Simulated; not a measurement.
The system is BeNi.

```xyz
2
Lattice="2.5870 0.0000 0.0000 0.0000 2.5870 0.0000 0.0000 0.0000 2.5870" Properties=species:S:1:pos:R:3 pbc="T T T"
Ni    1.2935    1.2935    1.2935
Be    0.0000    0.0000    0.0000
```

The cell comes from a database or a generator and needn't be the stable form of this composition.

Base run:

```yaml
Program: an electronic-structure code
Functional: PBEsol
Potentials_or_basis: built-in PAW
Cutoff: "420 eV (not typed: the program's choice for these potentials)"
k_mesh: 9 × 9 × 9
Occupations: fermi-dirac, width 0.05 eV
Spin: collinear spin, ferromagnetic start
Starting_moments: "[1.2, 0.0] μB"
Fixed_moment: 1.2 μB
```

Its results: pressure 8.6 GPa; site moments Ni +0.91; Be +0.11 μB.

Problem. The run is repeated on the same cell with these changes: fixed moment from 1.2 μB to 1.5 μB; moments at the start from [1.2, 0.0] to [1.5, 0.0]. What comes out?

Solution. Pressure 12.8 GPa; site moments Ni +1.11; Be +0.15 μB.

Caveats: the total moment is fixed, so each spin has its own Fermi level; the PAW data sets come from PBE, with cores solved anew for the run's functional, which leaves a small shift of forces and pressure; the thresholds are loose for stress.

Of two timed runs behind this (PBEsol single point; inputs of 2 atoms), the shorter took 1.1 s of wall time and the longer 1.2 s, on 2 threads of Arm Neoverse V2. Launch command: `dft run input.yaml --threads 2 --pin off --max-ram 5632MiB --backend cpu --events-out ev --progress --plain --runs-dir out`. The hosts were shared, and the program was a development build.
